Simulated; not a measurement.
# Ti2Sn (P6_3/mmc): further runs

Aim: see how the results for Ti2Sn move with the level of theory and the settings. Levels: LDA, PBE, PBEsol. Tasks: band structure.

All numbers are computed with an electronic-structure code; they aren't measurements. Logs are shortened: lines on timing, memory, paths and dates and some standing lists are left out, and cuts for length are marked.

### Step 1. The crystal as given

Symmetry: P6_3/mmc, No. 194, hexagonal system. The conventional cell has a = 4.653 Å, b = 4.653 Å, c = 5.700 Å, α = 90.00°, β = 90.00°, γ = 120.00°. Sn (site symmetry -6m2) has 11 Ti at 2.69 to 3.04 Å as nearest neighbours. Ti (site symmetry -3m) is surrounded by 8 Ti at 2.85 to 3.04 Å and 6 Sn at 3.04 Å. Around Ti (site symmetry -6m2) lie 5 Sn at 2.69 to 2.85 Å and 6 Ti at 3.04 Å.

### Step 2. Band structure, LDA

input.yaml reads:

```yaml
crystal:
  lattice:
    - [4.653, 0.0, 0.0]
    - [-2.3265, 4.0296162038, 0.0]
    - [0.0, 0.0, 5.7]
  atoms:
    - { symbol: Sn, position: [0.6666666667, 0.3333333333, 0.75] }
    - { symbol: Sn, position: [0.3333333333, 0.6666666667, 0.25] }
    - { symbol: Ti, position: [0.0, 0.0, 0.5] }
    - { symbol: Ti, position: [0.0, 0.0, 0.0] }
    - { symbol: Ti, position: [0.6666666667, 0.3333333333, 0.25] }
    - { symbol: Ti, position: [0.3333333333, 0.6666666667, 0.75] }
hamiltonian:
  xc: lda
  pseudopotentials: { kind: paw }
kpoints:
  mp_grid: { grid: [7, 7, 5] }
  band_path:
    path:
      - [[0.0, 0.0, 0.0], [0.5, 0.0, 0.0], [0.3333333333, 0.3333333333, 0.0], [0.0, 0.0, 0.0], [0.0, 0.0, 0.5], [0.5, 0.0, 0.5], [0.3333333333, 0.3333333333, 0.5], [0.0, 0.0, 0.5]]
      - [[0.5, 0.0, 0.5], [0.5, 0.0, 0.0]]
      - [[0.3333333333, 0.3333333333, 0.0], [0.3333333333, 0.3333333333, 0.5]]
    npoints: 14
scf:
  occupations: { method: fermi_dirac, width: 0.05 }
  n_extra_bands: 15
output:
  forces: true
  stress: true
  eigenvalues: true
  fatbands: true
  write_density: true
  write_potential: true
  elf: true
  volumetric_format: npy
```

Potentials or basis: built-in PAW.

Started as:

```console
$ dft run input.yaml --threads 2 --pin off --max-ram 5632MiB --backend cpu --events-out ev --progress --plain --runs-dir out
```

What it wrote:

```text
Warning: RAYON_NUM_THREADS=2 ignored (pool sized by the plan → 2); use --threads N
scf.n_extra_bands = 15 over 38 filled bands (N_el = 76.0): the run solves 53 bands
Engine: dft, x86_64-unknown-linux-gnu
Pseudopotentials: kind: paw
Pseudopotential: Sn, paw, valence charge 14, recommended cutoff 420 eV (normal), Sn.paw
Pseudopotential: Ti, paw, valence charge 12, recommended cutoff 420 eV (normal), Ti.paw
Functional definition: SPW92
  exchange = slater_x
  correlation = pw_c
Crystal: 6 atoms, lattice volume = 106.874 Å³
Basis set: ecut = 420 eV, 2125 PW (Γ)
Bands: 53, of which v1, the nominal top of the filled ones, is band 38 counted from 1 (37 counted from 0)
Symmetry: 24 space group operations
Space group: P63/mmc (ITA 194), of the structure as read, at distance tolerance 4.7e-5 Å
k-points: 24 of 245
Non-local potential: Sn, projectors of the file, l = 0: 2, l = 1: 2, l = 2: 2, l = 3: 2
Non-local potential: Ti, projectors of the file, l = 0: 3, l = 1: 2, l = 2: 3, l = 3: 1
PAW form: soft (Blöchl's): semilocal exchange-correlation on the pseudo side does not see the compensation charge
PAW frozen core: Sn, regenerated for the run's functional, and the local potential with it (the file was generated under x = pbe(κ = 0.804, μ = 0.2195149727645171), c = pbe(β = 0.06672455060314922))
PAW frozen core: Ti, regenerated for the run's functional, and the local potential with it (the file was generated under x = pbe(κ = 0.804, μ = 0.2195149727645171), c = pbe(β = 0.06672455060314922))
PAW one-centre angular grid: Sn, 590 points (default); XC on 64 Gauss nodes
PAW one-centre angular grid: Ti, 590 points (default); XC on 64 Gauss nodes
Initial density: superposition of atomic densities (neutral atoms: chi_scale 0, normalization atom), corrected by the library's trained network
Initial wavefunctions: pseudopotential atomic-orbital guess
Functional: x = slater, c = lda
SCF iter   1: F=—  HF=-21562.691027 eV  |F-HF|=—  |Δ(HF+E_count)|=         —  Δρ=8.30e-3  dr2=5.54e-2  ethr=1.77e-3  ⟨swp⟩=6.2  Hψ=5392  notcnv=0  defer=7
preconditioner: auto → Resta (q_TF=auto, 2.578 Å⁻¹)  ε∞=4.3  [insulator: Δε(μ)=0.128 eV  Ē_g=13.177 eV  σ=0.050 eV  W_gap=0.55  n_scr=22 (ndim 8)  ℏωp=23.8 eV  f_vac=0.000  D(μ)=2.43/eV (n_scr^D=20)  ε∞_Penn≈4.3]
SCF iter   2: F=—  HF=-21562.680627 eV  |F-HF|=—  |Δ(HF+E_count)|=   1.04e-2  Δρ=3.61e-3  dr2=1.03e-2  ethr=7.28e-5  ⟨swp⟩=3.0  Hψ=2214  notcnv=0  defer=84
SCF iter   3: F=—  HF=-21562.678872 eV  |F-HF|=—  |Δ(HF+E_count)|=   1.75e-3  Δρ=6.18e-4  dr2=2.83e-4  ethr=1.35e-5  ⟨swp⟩=2.4  Hψ=1551  notcnv=0  defer=84
SCF iter   4: F=—  HF=-21562.678830 eV  |F-HF|=—  |Δ(HF+E_count)|=   4.27e-5  Δρ=8.61e-5  dr2=8.49e-6  ethr=3.73e-7  ⟨swp⟩=2.0  Hψ=1429  notcnv=0  defer=84
SCF iter   5: F=—  HF=-21562.678831 eV  |F-HF|=—  |Δ(HF+E_count)|=   8.34e-7  Δρ=1.98e-5  dr2=4.67e-7  ethr=1.12e-8  ⟨swp⟩=2.2  Hψ=1802  notcnv=0  defer=84
SCF iter   6: F=-21562.678830 eV  HF=-21562.678830 eV  |F-HF|=5.94e-9  |Δ(HF+E_count)|=   1.17e-7  Δρ=4.39e-6  dr2=1.48e-8  ethr=1.32e-10  ⟨swp⟩=13.2  Hψ=8023  notcnv=0
SCF 1 converged in 6 iterations: F = -21562.678830 eV  dr2 = 1.48e-8
NSCF: frozen V_eff on 129 k-points
SCF converged after 6 iterations
Free energy (F): -21562.678830 eV
Harris-Foulkes:  -21562.678830 eV  (|F-HF|=5.94e-9)
Internal energy: -21562.655600 eV  (E = F + TS)
E sigma→0 (E₀):  -21562.667215 eV
Entropy (-TS):   -0.023230 eV (-3.872 meV/atom)
Fermi energy:    14.335034 eV
--- Per-component energies (eV) ---
  E_band       = -640.620993
  E_kinetic    = 1475.555750
  E_local      = -4432.000998  (includes V_loc(G=0)·N_el)
  E_nonlocal   = -3.017395
  E_hartree    = 2207.784699
  E_xc         = -1147.668792
  E_vxc        = -688.154491  (∫ρ·V_xc dr)
  E_paw        = -11993.091769  (= ΣΔE_a)
  E_vpaw       = -1408.576864  (= ΣTr[D̂ρ^β])
  E_aug_tail   = 0.000417  (compensation charges beyond the density's cutoff)
  E_ewald      = -7672.371109
  E_core_change = 2.153598  (= ΣΔE_core)
  E_smearing   = -0.023230  (= −TS)
  E_closure    = 0.000000  (closes the sum)
  Σ components = -21562.678830   (vs F -21562.678830, Δ=0.00e0)
--- Forces (eV/Å), atoms counted from 1 ---
  atom   1  Sn    -0.00000000     0.00000000     0.00000000
  atom   2  Sn     0.00000000    -0.00000000     0.00000000
  atom   3  Ti    -0.00000000     0.00000000     0.00000000
  atom   4  Ti     0.00000000    -0.00000000    -0.00000000
  atom   5  Ti    -0.00000000     0.00000000     0.00000000
  atom   6  Ti    -0.00000000    -0.00000000     0.00000000
  max |Σ_I F_I| component: 1.39e-17 eV/Å
--- Stress (GPa, compression-positive) ---
       -2.100109      -0.000000       0.000000
        0.000000      -2.100109       0.000000
        0.000000       0.000000      -8.953349
  P = ⅓ Tr σ = -4.3845 GPa (-43.845 kbar)
--- Band table (eV; the first three rows and the last of 24) ---
  k-point 0: bands = ["-41.9593", "-41.9455", "-41.8151", "-41.7728", "-18.6974", "-18.6722", "-18.5917", "-18.5917", "-18.5524", "-18.5097", "-18.5097", "-18.3868", "-18.3868", "-18.3442", "-18.3442", "-18.1114", "-6.7165", "-6.7165", "-6.6725", "-6.6725", "-6.6474", "-6.6474", "-6.6421", "-6.6421", "-6.6240", "-6.6240", "4.2749", "7.0820", "10.0641", "11.0964", "11.0964", "12.4719", "12.4719", "12.9512", "13.1330", "13.1330", "13.5070", "13.5070", "15.2210", "15.2210", "15.5981", "15.8227", "16.3395", "16.3395", "16.3524", "16.3524", "16.7462", "17.2519", "17.2519", "17.6846", "18.1142", "18.8064", "18.9119"]
  k-point 1: bands = ["-41.9577", "-41.9466", "-41.8114", "-41.7771", "-18.6968", "-18.6760", "-18.5850", "-18.5850", "-18.5194", "-18.5194", "-18.5106", "-18.3809", "-18.3809", "-18.3472", "-18.3472", "-18.1543", "-6.7116", "-6.7116", "-6.6690", "-6.6690", "-6.6488", "-6.6488", "-6.6411", "-6.6411", "-6.6263", "-6.6263", "4.4683", "6.6739", "10.4088", "11.1542", "11.1542", "12.1319", "12.1319", "12.9736", "13.4077", "13.4077", "13.5472", "13.5472", "14.8396", "15.3770", "15.3770", "15.9051", "16.3072", "16.3072", "16.3421", "16.3421", "16.8806", "16.9863", "16.9863", "17.4914", "18.2927", "19.0730", "19.0730"]
  k-point 2: bands = ["-41.9538", "-41.9496", "-41.8012", "-41.7881", "-18.6929", "-18.6847", "-18.5667", "-18.5667", "-18.5421", "-18.5421", "-18.4015", "-18.3682", "-18.3682", "-18.3558", "-18.3558", "-18.2657", "-6.7037", "-6.7036", "-6.6610", "-6.6610", "-6.6534", "-6.6534", "-6.6377", "-6.6377", "-6.6320", "-6.6320", "5.0205", "5.8322", "11.2458", "11.3401", "11.3401", "11.6737", "11.6737", "12.3341", "13.6351", "13.6351", "13.6397", "13.6397", "14.6871", "15.4423", "15.7787", "15.7787", "16.1831", "16.1831", "16.3548", "16.3548", "16.5123", "16.5123", "17.0609", "17.2679", "19.3049", "19.3049", "19.3094"]
  k-point 23: bands = ["-41.9469", "-41.9466", "-41.8076", "-41.7911", "-18.7203", "-18.7153", "-18.5747", "-18.5604", "-18.5571", "-18.5277", "-18.4116", "-18.4055", "-18.3431", "-18.3292", "-18.3244", "-18.2496", "-6.6969", "-6.6963", "-6.6642", "-6.6619", "-6.6601", "-6.6586", "-6.6533", "-6.6442", "-6.6417", "-6.6389", "6.3766", "6.5557", "9.8121", "9.8958", "10.7015", "11.3400", "12.3555", "12.3999", "13.8239", "13.9614", "14.0549", "14.0843", "14.4786", "14.5245", "15.0116", "15.0657", "15.5691", "15.8222", "15.9489", "15.9549", "16.1144", "16.2749", "16.5676", "16.7514", "17.4396", "17.5030", "19.5015"]
```

Wall time 43 s (2 threads of Intel Xeon at 2.50GHz (Skylake/Cascade Lake), shared host); peak memory 0.65 GiB.

What came out:

* Free energy: -21562.6788 eV
* Pressure: -4.4 GPa
* Band gap along the path: none (metal or under the smearing width)

Levels at the corners of the path, in eV from the Fermi level:
```tsv
point	band 34	band 35	band 36	band 37	band 38	band 39	band 40	band 41	band 42	band 43
Γ	-1.38	-1.20	-1.20	-0.83	-0.83	0.89	0.89	1.26	1.49	2.00
M	-1.77	-1.74	-0.68	-0.56	-0.11	0.27	0.28	0.52	0.54	1.14
K	-1.60	-0.83	-0.74	-0.37	-0.37	0.44	0.50	0.50	0.69	1.12
Γ	-1.38	-1.20	-1.20	-0.83	-0.83	0.89	0.89	1.26	1.49	2.00
A	-2.56	-0.68	-0.68	-0.68	-0.68	0.70	0.70	1.68	1.68	1.68
L	-2.23	-0.60	-0.60	-0.38	-0.38	0.28	0.28	0.70	0.70	1.38
H	-1.92	-0.35	-0.35	-0.29	-0.29	0.13	0.13	0.68	0.68	1.42
A	-2.56	-0.68	-0.68	-0.68	-0.68	0.70	0.70	1.68	1.68	1.68
L	-2.23	-0.60	-0.60	-0.38	-0.38	0.28	0.28	0.70	0.70	1.38
M	-1.77	-1.74	-0.68	-0.56	-0.11	0.27	0.28	0.52	0.54	1.14
K	-1.60	-0.83	-0.74	-0.37	-0.37	0.44	0.50	0.50	0.69	1.12
H	-1.92	-0.35	-0.35	-0.29	-0.29	0.13	0.13	0.68	0.68	1.42
```

Caveat: spin-orbit coupling is left out, which moves the levels of the heavy elements; the PAW data sets come from PBE, with cores solved anew for the run's functional, which leaves a small shift of forces and pressure.

### Step 3. Band structure, PBE

Changes to input.yaml since step 2:

```diff
@@ -13,3 +13,3 @@
 hamiltonian:
-  xc: lda
+  xc: pbe
   pseudopotentials: { kind: paw }
@@ -30,6 +30,2 @@
   eigenvalues: true
-  fatbands: true
-  write_density: true
-  write_potential: true
-  elf: true
-  volumetric_format: npy
+  fatbands: false
```

Potentials or basis: built-in PAW.

Started as:

```console
$ dft run input.yaml --threads 2 --pin off --max-ram 5632MiB --backend cpu --events-out ev --progress --plain --runs-dir out
```

What it wrote:

```text
Warning: RAYON_NUM_THREADS=2 ignored (pool sized by the plan → 2); use --threads N
scf.n_extra_bands = 15 over 38 filled bands (N_el = 76.0): the run solves 53 bands
[... 4 set-up lines as earlier in the session ...]
Functional definition: PBE
  parameter kappa = 0.804
  parameter beta = 0.06672455060314922
[... 54 lines left out ...]
  atom   6  Ti     0.00000000    -0.00000000     0.00000000
  max |Σ_I F_I| component: 2.78e-17 eV/Å
--- Stress (GPa, compression-positive) ---
        6.747276       0.000000       0.000000
        0.000000       6.747276       0.000000
        0.000000       0.000000      -0.533473
  P = ⅓ Tr σ = 4.3204 GPa (43.204 kbar)
--- Band table (eV; the first three rows and the last of 24) ---
  k-point 0: bands = ["-42.1833", "-42.1712", "-42.0338", "-41.9922", "-18.6226", "-18.5982", "-18.5079", "-18.5079", "-18.4644", "-18.4316", "-18.4316", "-18.3027", "-18.3027", "-18.2647", "-18.2647", "-18.0356", "-6.4855", "-6.4852", "-6.4417", "-6.4417", "-6.4154", "-6.4154", "-6.4104", "-6.4104", "-6.3938", "-6.3938", "4.6220", "7.4994", "10.3430", "11.4338", "11.4338", "12.8010", "12.8010", "13.2996", "13.4693", "13.4693", "13.8137", "13.8137", "15.5873", "15.5873", "15.9629", "16.1502", "16.7327", "16.7327", "16.7601", "16.7601", "17.1248", "17.5978", "17.5978", "18.0641", "18.4790", "19.2054", "19.2054"]
  k-point 1: bands = ["-42.1819", "-42.1721", "-42.0300", "-41.9964", "-18.6220", "-18.6019", "-18.5015", "-18.5015", "-18.4404", "-18.4404", "-18.4238", "-18.2976", "-18.2976", "-18.2674", "-18.2674", "-18.0773", "-6.4808", "-6.4805", "-6.4383", "-6.4383", "-6.4171", "-6.4171", "-6.4093", "-6.4093", "-6.3959", "-6.3959", "4.8164", "7.0659", "10.7195", "11.4910", "11.4910", "12.4640", "12.4640", "13.3179", "13.7398", "13.7398", "13.8576", "13.8576", "15.2235", "15.7414", "15.7414", "16.2337", "16.7143", "16.7143", "16.7351", "16.7351", "17.2666", "17.3297", "17.3297", "17.8777", "18.6458", "19.3747", "19.3747"]
  k-point 2: bands = ["-42.1785", "-42.1748", "-42.0200", "-42.0071", "-18.6181", "-18.6102", "-18.4842", "-18.4842", "-18.4612", "-18.4612", "-18.3177", "-18.2864", "-18.2864", "-18.2752", "-18.2752", "-18.1855", "-6.4731", "-6.4730", "-6.4302", "-6.4302", "-6.4221", "-6.4221", "-6.4061", "-6.4061", "-6.4009", "-6.4009", "5.3730", "6.1967", "11.5926", "11.6756", "11.6756", "12.0077", "12.0077", "12.6882", "13.9535", "13.9535", "13.9658", "13.9658", "15.0588", "15.7908", "16.1429", "16.1429", "16.5780", "16.5780", "16.7440", "16.7440", "16.8676", "16.8676", "17.4515", "17.6594", "19.6261", "19.6261", "19.6351"]
  k-point 23: bands = ["-42.1724", "-42.1722", "-42.0255", "-42.0098", "-18.6425", "-18.6377", "-18.4931", "-18.4800", "-18.4759", "-18.4484", "-18.3269", "-18.3213", "-18.2631", "-18.2497", "-18.2452", "-18.1703", "-6.4665", "-6.4660", "-6.4316", "-6.4308", "-6.4277", "-6.4261", "-6.4212", "-6.4139", "-6.4114", "-6.4084", "6.7642", "6.9525", "10.1005", "10.1912", "10.9834", "11.6279", "12.7062", "12.7572", "14.1593", "14.2910", "14.3890", "14.4108", "14.8357", "14.8829", "15.3752", "15.4306", "15.9452", "16.2082", "16.3219", "16.3517", "16.5237", "16.6345", "16.9158", "17.1163", "17.7937", "17.8595", "19.8670"]
```

bands.tsv:

```text
# k_distance	band_0	band_1	band_2	band_3	band_4	band_5	band_6	band_7	band_8	band_9	band_10	band_11	band_12	band_13	band_14	band_15	band_16	band_17	band_18	band_19	band_20	band_21	band_22	band_23	band_24	band_25	band_26	band_27	band_28	band_29	band_30	band_31	band_32	band_33	band_34	band_35	band_36	band_37	band_38	band_39	band_40	band_41	band_42	band_43	band_44	band_45	band_46	band_47	band_48	band_49	band_50	band_51	band_52
[... 149 lines left out ...]
5.913424	-56.862073	-56.862073	-56.707728	-56.707728	-33.332789	-33.332789	-33.171854	-33.171854	-33.148668	-33.148668	-33.019653	-33.019653	-32.933731	-32.933731	-32.910585	-32.910585	-21.154598	-21.154598	-21.118240	-21.118240	-21.117168	-21.117168	-21.108259	-21.108259	-21.102264	-21.102264	-7.747011	-7.747011	-4.565731	-4.565731	-3.611578	-3.611578	-1.915899	-1.915899	-0.373157	-0.373157	-0.313860	-0.313860	0.135279	0.135279	0.688338	0.688338	1.456032	1.456032	1.666298	1.666298	2.036161	2.036161	2.052374	2.052374	3.104471	3.104471	6.160741
```

Wall time 30 s (2 threads of Intel Xeon at 2.50GHz (Skylake/Cascade Lake), shared host); peak memory 0.62 GiB.

What came out:

```yaml
Free_energy: -22048.9986 eV
Pressure: 4.3 GPa
Band_gap_along_the_path: none (metal or under the smearing width)
```

Levels at the corners of the path, in eV from the Fermi level:
```tsv
point	band 34	band 35	band 36	band 37	band 38	band 39	band 40	band 41	band 42	band 43
Γ	-1.39	-1.22	-1.22	-0.88	-0.88	0.90	0.90	1.27	1.46	2.04
M	-1.78	-1.77	-0.69	-0.59	-0.09	0.28	0.29	0.50	0.52	1.15
K	-1.63	-0.91	-0.75	-0.40	-0.40	0.45	0.51	0.51	0.70	1.13
Γ	-1.39	-1.22	-1.22	-0.88	-0.88	0.90	0.90	1.27	1.46	2.04
A	-2.56	-0.71	-0.71	-0.71	-0.71	0.70	0.70	1.69	1.69	1.69
L	-2.27	-0.63	-0.63	-0.40	-0.40	0.29	0.29	0.71	0.71	1.40
H	-1.92	-0.37	-0.37	-0.31	-0.31	0.14	0.14	0.69	0.69	1.46
A	-2.56	-0.71	-0.71	-0.71	-0.71	0.70	0.70	1.69	1.69	1.69
L	-2.27	-0.63	-0.63	-0.40	-0.40	0.29	0.29	0.71	0.71	1.40
M	-1.78	-1.77	-0.69	-0.59	-0.09	0.28	0.29	0.50	0.52	1.15
K	-1.63	-0.91	-0.75	-0.40	-0.40	0.45	0.51	0.51	0.70	1.13
H	-1.92	-0.37	-0.37	-0.31	-0.31	0.14	0.14	0.69	0.69	1.46
```

Caveat: spin-orbit coupling is left out, which moves the levels of the heavy elements.

### Step 4. Band structure, PBEsol

Changes to input.yaml since step 3:

```diff
@@ -13,3 +13,3 @@
 hamiltonian:
-  xc: pbe
+  xc: pbesol
   pseudopotentials: { kind: paw }
```

Started as:

```console
$ dft run input.yaml --threads 2 --pin off --max-ram 5632MiB --backend cpu --events-out ev --progress --plain --runs-dir out
```

Wall time 25 s (2 threads of Intel Xeon at 2.50GHz (Skylake/Cascade Lake), shared host); peak memory 0.62 GiB.

It converged, with:

```yaml
Free_energy: -21797.4928 eV
Pressure: -0.5 GPa
Band_gap_along_the_path: none (metal or under the smearing width)
```

Stress tensor (GPa, compression positive):
```
 1.85  0.00  0.00
 0.00  1.85  0.00
 0.00  0.00 -5.20
```

Levels at the corners of the path, in eV from the Fermi level:
| point | band 36 | band 37 | band 38 | band 39 | band 40 | band 41 |
| --- | --- | --- | --- | --- | --- | --- |
| Γ | -1.22 | -0.86 | -0.86 | 0.90 | 0.90 | 1.28 |
| M | -0.68 | -0.58 | -0.10 | 0.27 | 0.29 | 0.51 |
| K | -0.75 | -0.39 | -0.39 | 0.45 | 0.52 | 0.52 |
| Γ | -1.22 | -0.86 | -0.86 | 0.90 | 0.90 | 1.28 |
| A | -0.70 | -0.70 | -0.70 | 0.70 | 0.70 | 1.69 |
| L | -0.62 | -0.39 | -0.39 | 0.29 | 0.29 | 0.71 |
| H | -0.37 | -0.30 | -0.30 | 0.14 | 0.14 | 0.69 |
| A | -0.70 | -0.70 | -0.70 | 0.70 | 0.70 | 1.69 |
| L | -0.62 | -0.39 | -0.39 | 0.29 | 0.29 | 0.71 |
| M | -0.68 | -0.58 | -0.10 | 0.27 | 0.29 | 0.51 |
| K | -0.75 | -0.39 | -0.39 | 0.45 | 0.52 | 0.52 |
| H | -0.37 | -0.30 | -0.30 | 0.14 | 0.14 | 0.69 |

Caveat: spin-orbit coupling is left out, which moves the levels of the heavy elements; the PAW data sets come from PBE, with cores solved anew for the run's functional, which leaves a small shift of forces and pressure.

### Step 5. Summary

| level | pressure (GPa) |
| --- | --- |
| LDA | -4.4 |
| PBE | 4.3 |
| PBEsol | -0.5 |

Alike in all rows: task band structure; potentials or basis built-in PAW; no spin polarisation; cell as given; k mesh 7 × 7 × 5; cutoff (eV) 420; smearing fermi-dirac 0.05 eV.

The pressure there spans -4.4 GPa (LDA) to 4.3 GPa (PBE); a positive pressure means that this level wants a larger cell, a negative one a smaller.

Caveats: spin-orbit coupling is left out, which moves the levels of the heavy elements; the PAW data sets come from PBE, with cores solved anew for the run's functional, which leaves a small shift of forces and pressure (some runs).

Absolute energies hang on the potentials; compare differences alone.
